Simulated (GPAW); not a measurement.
Runs of GPAW 26.7.0 on CsSnI3. Symmetry: Pm-3m, No. 221, cubic system. Conventional cell: a = 6.206 Å, b = 6.206 Å, c = 6.206 Å, α = 90.00°, β = 90.00°, γ = 90.00°. Around Cs (site symmetry m-3m) lie 12 I at 4.39 Å. I (site symmetry 4/mmm) is surrounded by 2 Sn at 3.10 Å. Sn (site symmetry m-3m) is surrounded by 6 I at 3.10 Å. 

```csv
task,level,potentials or basis,cell,k mesh,cutoff (eV),smearing,maxiter,convergence,optimizer,fmax,max steps,gap on the mesh (eV),pressure (GPa)
single point,LDA,"the program's PAW data sets (release 1.2.1) made for this functional, pw",as given,4 × 4 × 4,450,fermi-dirac 0.05 eV,120,default,-,-,-,0.27,(a)
relaxation of cell and atoms,PBEsol,"PAW data sets generated in the run's folder for this functional, pw",relaxed,4 × 4 × 4,600,fermi-dirac 0.05 eV,150,density=1e-05 forces=0.0001,BFGS,0.02 eV/Å,60,0.12,0.0
relaxation of cell and atoms,PBEsol,"PAW data sets generated in the run's folder for this functional, pw",relaxed to 20 GPa,4 × 4 × 4,600,fermi-dirac 0.05 eV,150,density=1e-05 forces=0.0001,BFGS,0.02 eV/Å,60,none,20.0
relaxation of cell and atoms,PBEsol,"PAW data sets generated in the run's folder for this functional, pw",relaxed to 10 GPa,4 × 4 × 4,600,fermi-dirac 0.05 eV,150,density=1e-05 forces=0.0001,BFGS,0.02 eV/Å,60,none,10.0
relaxation of cell and atoms,PBEsol,"PAW data sets generated in the run's folder for this functional, pw",relaxed to 5 GPa,4 × 4 × 4,600,fermi-dirac 0.05 eV,150,density=1e-05 forces=0.0001,BFGS,0.02 eV/Å,60,none,5.0
dielectric tensor,LDA,"the program's PAW data sets (release 1.2.1) made for this functional, pw",as given,4 × 4 × 4,450,fermi-dirac 0.001 eV,150,-,-,-,-,0.27,-
relaxation of cell and atoms,PBEsol,"PAW data sets generated in the run's folder for this functional, pw",relaxed to 2 GPa,4 × 4 × 4,600,fermi-dirac 0.05 eV,150,density=1e-05 forces=0.0001,BFGS,0.02 eV/Å,60,none,2.0
relaxation of cell and atoms,PBEsol,"PAW data sets generated in the run's folder for this functional, pw",relaxed to 30 GPa,4 × 4 × 4,600,fermi-dirac 0.05 eV,150,density=1e-05 forces=0.0001,BFGS,0.02 eV/Å,60,none,30.0
```

Alike in all rows: no spin polarisation.

**Question.** Fill in the values left out.

**Answer.** (a) -1.5.

Caveats: the real-space grid changes only in steps as the cell moves (some runs); spin-orbit coupling is left out, which moves the levels of the heavy elements (some runs); the cell was measured hot, at 500 K (some runs); the cutoff is short for stress and forces, so pressures can be off by a GPa or more (some runs); the dielectric constant isn't converged in the k mesh (some runs); the gap is small at this level, which inflates the dielectric constant (some runs).

A k mesh can miss the band edges, and the runs leave out spin-orbit coupling on Cs, I, Sn.

A gap of «none» marks a metal or a gap under the smearing width.

Timing: 8 timed runs behind this (inputs of 5 atoms) needed 23 s to 9 min of wall time each (median 4.1 min), on one thread of Arm Neoverse V2. Of these: LDA single point, 23 s; PBEsol cell relaxation (6 runs), 2.2 to 5 min each. This isn't a like-for-like benchmark. The hosts were shared with other jobs, which can slow a run.
